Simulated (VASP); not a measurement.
Runs of VASP 6.6.1 on MgSi. All rows change the cell; the cell of one of them follows. It takes space group P2/m (No. 10, monoclinic). The conventional cell has a = 2.909 Å, b = 2.908 Å, c = 4.104 Å, α = 90.00°, β = 92.58°, γ = 90.00°. Mg (site symmetry 2/m) is surrounded by 8 Si at 2.86 to 2.95 Å and 4 Mg at 2.91 Å. Si (site symmetry 2/m) is surrounded by 8 Mg at 2.86 to 2.95 Å and 4 Si at 2.91 Å. The cell comes from a database or a generator and needn't be the stable form of this composition.

```tsv
cell	further INCAR settings	gap on the mesh (eV)	pressure (GPa)
strain +0.0450 x Voigt [0, 0, 0, 0, 1, 0], atoms carried along	ALGO = Fast; EDIFF = 1e-07; NBANDS = 10	none	-1.5
strain +0.0150 x Voigt [0, 0, 0, 0, 1, 0], atoms carried along	ALGO = Fast; EDIFF = 1e-06; NBANDS = 10	none	-1.6
strain -0.0300 x Voigt [0, 0, 0, 0, 1, 0], atoms carried along	ALGO = Fast; EDIFF = 1e-07; NBANDS = 10	none	-1.5
strain -0.0600 x Voigt [0, 0, 0, 0, 1, 0], atoms carried along	ALGO = Fast; EDIFF = 1e-07; NBANDS = 10	none	(a)
```

Alike in all rows: task single point; level PBEsol; potentials or basis VASP PAW PBE potentials, release 64 (Mg, Si); no spin polarisation; k mesh 16 × 16 × 12; cutoff (eV) 520; smearing gaussian 0.15 eV.

Fill in the values left out.

(a) -1.3.

Caveats: the PAW data sets were made with another functional, which shifts forces and pressure a little.

A gap of «none» marks a metal or a gap under the smearing width.

Cost: 4 timed runs behind this (PBEsol single point; inputs of 2 atoms) needed 67 to 74 s of wall time each, on one MPI rank of Intel Xeon 6975P-C (Granite Rapids). Launch command: `mpirun -np 1 vasp_std > vasp.out`. The hosts were shared with other jobs.
